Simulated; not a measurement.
Energy ranking of Be2Re structures

All numbers below come from DFT PBE, scalar-relativistic, plane waves, PAW. Settings: cutoff 420 eV, Γ-centred meshes no coarser than 0.19 Å⁻¹ for metals and 0.3 Å⁻¹ for insulators (2π included), Gaussian smearing.

These are static lattice energies at zero pressure. Larger cells and other orderings weren't all tried, so the list isn't exhaustive. The k mesh leaves about 4 meV/atom of noise in metals. Spin–orbit coupling is left out. No run is spin-polarised.

| # | started from | space group | atoms | V (Å³/atom) | ΔE (meV/atom) | gap on mesh (eV) |
| --- | --- | --- | --- | --- | --- | --- |
| 1 | database cell | P6_3/mmc (No. 194) | 12 | 9.9 | 0 | 0.00 |
| 2 | sites of a reported Li2Pt cell | P6/mmm (No. 191) | 3 | 10.4 | 296 | 0.00 |
| 3 | MoSi2 (C11b) type | I4/mmm (No. 139) | 3 | 10.4 | 477 | 0.00 |
| 4 | cadmium chloride type, changed | R-3m (No. 166) | 3 | 11.5 | 582 | 0.00 |
| 5 | cuprite type | Pn-3m (No. 224) | 6 | 21.3 | 2751 | 0.00 |

The lowest structure: Space group P6_3/mmc (No. 194), hexagonal, a = 4.374 Å, c = 7.135 Å. Around Be on Wyckoff site a (2 atoms of the primitive cell) lie 6 Be at 2.20 Å and 6 Re at 2.56 Å; Be on Wyckoff site h (6 atoms of the primitive cell) has 6 Be at 2.16–2.22 Å and 6 Re at 2.55–2.57 Å; Re is coordinated by 12 Be at 2.55–2.57 Å and 4 Re at 2.68 Å. Its energy against the elements is -0.37 eV/atom. Formation energies are uncorrected and refer to the lowest elemental structures computed at the same level.

```cif
data_structure
_symmetry_space_group_name_H-M 'P6_3/mmc'
_symmetry_Int_Tables_number 194
_cell_length_a 4.3737
_cell_length_b 4.3737
_cell_length_c 7.1351
_cell_angle_alpha 90.000
_cell_angle_beta 90.000
_cell_angle_gamma 120.000
_cell_volume 118.20
loop_
_atom_site_label
_atom_site_type_symbol
_atom_site_symmetry_multiplicity
_atom_site_Wyckoff_symbol
_atom_site_fract_x
_atom_site_fract_y
_atom_site_fract_z
_atom_site_occupancy
Be1 Be 2 a 0.00000 0.00000 0.00000 1
Be2 Be 6 h 0.83108 0.66216 0.25000 1
Re1 Re 4 f 0.33333 0.66667 0.06204 1
```

The second: Space group P6/mmm (No. 191), hexagonal, a = 3.711 Å, c = 2.606 Å. Be is coordinated by 3 Be at 2.14 Å, 6 Re at 2.51 Å and 2 Be at 2.61 Å; Re has 12 Be at 2.51 Å and 2 Re at 2.61 Å.

Cost: 9 of the runs behind this (inputs of 2 to 12 atoms) needed 4 s to 3.2 min of wall time each (median 33 s), on one thread of AMD EPYC 7R43 (Zen 3) or Arm Neoverse V1 (where recorded). Launch command of the longest: `dft run input.yaml --threads 1 --pin off --max-ram 2560MiB --backend cpu --events-out ev --progress --plain --runs-dir out`. Some hosts were shared, and the program was a development build.
